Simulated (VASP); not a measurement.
The system is MgAl2C2.

```
Al Mg C
1.0
     3.37700    0.00000    0.00000
    -1.68850    2.92457    0.00000
     0.00000    0.00000    5.81700
Al Mg C
2 1 2
Direct
  0.66667 0.33333 0.62270
  0.33333 0.66667 0.37730
  0.00000 0.00000 0.00000
  0.66667 0.33333 0.26540
  0.33333 0.66667 0.73460
```

Base run:

* Program: VASP 6.6.1
* Functional: TB-mBJ
* Potentials or basis: VASP PAW PBE potentials, release 64 (Al, Mg, C)
* Cutoff: 520 eV
* k mesh: 8 × 8 × 6
* Occupations: gaussian, width 0.02 eV
* Spin: no spin polarisation

Its results: band gap on the k mesh 2.35 eV, indirect (least direct gap 3.37 eV).

After a change of settings the same cell gave: band gap on the k mesh 1.99 eV, indirect (least direct gap 3.07 eV). Which change was it?
A. functional from TB-mBJ to r2SCAN
B. functional from TB-mBJ to PBE; potentials or basis from VASP PAW PBE potentials, release 64 (Al, Mg, C) to VASP PAW PBE potentials, release 64 (Al_GW, Mg_GW, C_GW); cutoff from 520 eV to 450 eV
C. functional from TB-mBJ to PBE; further incar settings from ALGO = Normal; EDIFF = 1e-06 to ALGO = Normal; EDIFF = 1e-08
D. functional from TB-mBJ to PBE

A.

Time and hardware: 7 timed runs behind this (inputs of 5 atoms) took 7 s to 4.5 min of wall time each (median 64 s), on one MPI rank of Intel Xeon Platinum 8488C (Sapphire Rapids). For example: PBE single point, 7 s; r2SCAN band structure, 3.8 min. This isn't a like-for-like benchmark. The hosts were shared, so the times are rough.
